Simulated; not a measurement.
## BaH₂ (P6_3/mmc) under strain

A 6-atom cell of BaH₂ (P6_3/mmc) from a materials database, relaxed with r2SCAN in a PAW code. The symmetry is P6_3/mmc (No. 194, hexagonal); conventional cell a = 4.437 Å, c = 6.003 Å, 17.05 Å³ an atom. Around Ba lie 11 H at 2.56–3.00 Å; around H lie 5 Ba at 2.56–3.00 Å; around H lie 6 Ba at 2.97 Å.

The axes x, y and z are those of this cell:
```
Ba H
1.0
     4.43652    0.00000    0.00000
    -2.21826    3.84214    0.00000
     0.00000    0.00000    6.00265
Ba H
2 4
Direct
  0.66667 0.33333 0.75000
  0.33333 0.66667 0.25000
  0.33333 0.66667 0.75000
  0.66667 0.33333 0.25000
  0.00000 0.00000 0.50000
  0.00000 0.00000 0.00000
```

Unstrained: With PBE the valence top lies at Γ and the conduction bottom at H, 1.798 eV higher; the smallest vertical gap, at Γ–A (0.50 of the way from Γ), is 2.829 eV. The r2SCAN gap is indirect, 2.281 eV (Γ to H), below the direct gap of 3.296 eV at Γ–A (0.50 of the way from Γ). The HSE06 gap is indirect, 2.663 eV (Γ to H), below the direct gap of 3.736 eV at Γ–A (0.50 of the way from Γ). Meshes: PBE 6×6×4, r2SCAN 6×6×4, HSE06 6×6×4. Strains are changes of length per length. After each strain the atoms were relaxed again with r2SCAN in this cell and within any symmetry left, so distortions that break it or need a larger cell weren't tested; points keep the names that they have in the unstrained zone. Spin-unpolarised throughout; all numbers are computed.

Changes of the least gap in eV (an overlap counts as a negative gap):
```
                           strain  volume change (%)  space group     PBE  r2SCAN   HSE06  energy rise, r2SCAN (meV/atom)
isotropic +4.13 % on every length              +12.9     P6_3/mmc  -0.065  -0.087  -0.092                            26.0
          uniaxial -4.8 % along z               -4.8     P6_3/mmc  +0.191  +0.214  +0.213                             6.2
isotropic -2.06 % on every length               -6.1     P6_3/mmc  +0.037  +0.050  +0.051                             7.8
```

Isotropic +4.13 % on every length. HSE06: the gap goes from 2.663 to 2.571 eV (-0.092 eV). Stress change with r2SCAN, compression positive: xx -4.07, yy -4.07, zz -2.28 GPa. For HSE06, dE_g/d ln V = -0.8 eV over this step.

Uniaxial -4.8 % along z, other directions held. HSE06: the gap goes from 2.663 to 2.876 eV (+0.213 eV); the edges go from Γ → H to Γ–A (0.42) → H. Stress change with r2SCAN, compression positive: xx +0.66, yy +0.66, zz +2.72 GPa.

Isotropic -2.06 % on every length. HSE06: the gap goes from 2.663 to 2.714 eV (+0.051 eV). Stress change with r2SCAN, compression positive: xx +2.94, yy +2.94, zz +1.66 GPa. For HSE06, dE_g/d ln V = -0.8 eV over this step.

The runs are scalar-relativistic, without spin-orbit coupling.

Where an edge lies off the special points, it is a point of the mesh or the k point where a search put PBE's edge or least direct gap, reused for the other functionals, whose own edges may lie a little apart.

The meshes of the hybrids are coarse, so their gaps aren't converged to the digits shown.

Wall-clock times with 6 atoms in the input: PBE single point (4 runs), 1.1 to 1.2 s each; r2SCAN single point (4 runs), 2.6 to 2.8 s each; HSE06 single point (4 runs), 70 to 97 s each. They ran on 4 threads of Arm Neoverse V1. Launch command: `dft run input.yaml --threads 4 --pin off --max-ram 4608MiB --backend cpu --events-out ev --progress --plain --runs-dir out`. This isn't a like-for-like benchmark. The hosts were shared, and the program was a development build.
